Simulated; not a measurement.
## CuO (Tenorite): the effect of Hubbard term

CuO (Tenorite):

```
Cu O
1.0
     2.34185   -1.71130    0.00000
     2.34185    1.71130    0.00000
    -0.85003    0.00000    5.05787
Cu O
2 2
Direct
  0.50000 0.00000 0.50000
  0.00000 0.50000 0.00000
  0.41840 0.58160 0.75000
  0.58160 0.41840 0.25000
```

Alike in all runs:

```yaml
Program: an electronic-structure code
Task: density of states
Functional: PBEsol
Potentials_or_basis: all-electron LAPW, scalar-relativistic
Cutoff: 406 eV (chosen from the basis error)
Basis_error_allowed: 0.002 eV/atom
k_mesh: 10 × 10 × 5
Occupations: fermi-dirac, width 0.05 eV
Spin: no spin polarisation
```

| Hubbard term | pressure (GPa) | largest force (eV/Å) |
| --- | --- | --- |
| none | -2.7 | 0.36 |
| Cu d U = 2 eV | -1.9 | 0.31 |
| Cu d U = 4 eV | -0.9 | 0.26 |
| Cu d U = 6 eV | 0.4 | 0.21 |
| Cu d U = 8 eV | ? | ? |

Question: What does the run with Hubbard term Cu d U = 8 eV give?

Answer: Pressure 1.8 GPa; largest force 0.16 eV/Å.

Worked out: A parabola through the other rows of the pressure, of slope 0.828 GPa per eV there, extrapolates to 1.9 GPa, against the run's 1.8. A straight line through the other rows of the largest force, of slope -0.025 eV/Å per eV, extrapolates to 0.16 eV/Å, against the run's 0.16.

Caveats: the run has no spin polarisation; the density of states is complete only up to the lowest level of the last band computed; U is the effective U less J, on atomic orbitals that reach past the spheres (some runs); U without spin polarisation on a metal has little footing (some runs); semilocal functionals often make such compounds metallic where correlation or magnetic order opens a gap, which also shifts bond lengths (some runs).

Runs at the PBE level aren't shown here.

Run times: 5 timed runs behind this (inputs of 4 atoms) needed 24 to 30 s of wall time each (median 28 s), on 2 threads of Intel Xeon 6975P-C (Granite Rapids). Launch command: `dft run input.yaml --threads 2 --pin off --max-ram 8192MiB --backend cpu --events-out ev --progress --plain --runs-dir out`. The hosts were shared with other jobs. The program was a development build.
